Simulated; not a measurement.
## ScF3: the effect of functional

Crystal: ScF3.

```
Sc F
1.0
     4.06525    0.00000    0.00000
     0.00000    4.06525    0.00000
     0.00000    0.00000    4.06525
Sc F
1 3
Cartesian
  0.0000 0.0000 0.0000
  0.0000 0.0000 2.0326
  0.0000 2.0326 0.0000
  2.0326 0.0000 0.0000
```

The cell isn't the ideal one: volume scaled by 1.04.

Alike in all runs:

| Property | Result |
| --- | --- |
| Program | unnamed code |
| Task | single point |
| Potentials or basis | all-electron LAPW, scalar-relativistic |
| Basis error allowed | 0.002 eV/atom |
| k mesh | 7 × 7 × 7 |
| Occupations | fermi-dirac, width 0.05 eV |
| Spin | no spin polarisation |

```csv
functional,cutoff,gap on the mesh (eV),pressure (GPa)
LDA,346 eV (chosen from the basis error),6.04,-6.3
PBEsol,346 eV (chosen from the basis error),?,?
r2SCAN,345 eV (chosen from the basis error),6.87,-2.5
```

Task: What does the run with functional PBEsol give?

Result: gap on the mesh 6.12 eV; pressure -3.0 GPa.

Caveats: an odd mesh through Γ misses points on the zone boundary, where band edges often lie.

Wall time of the runs with 4 atoms in the input: LDA single point, 8.2 s; PBEsol single point, 8.2 s; r2SCAN single point, 11 s. They ran on 2 threads of Arm Neoverse V1. Each time covers all that its run computed. The hosts were shared, so the times are rough. The program was a development build.
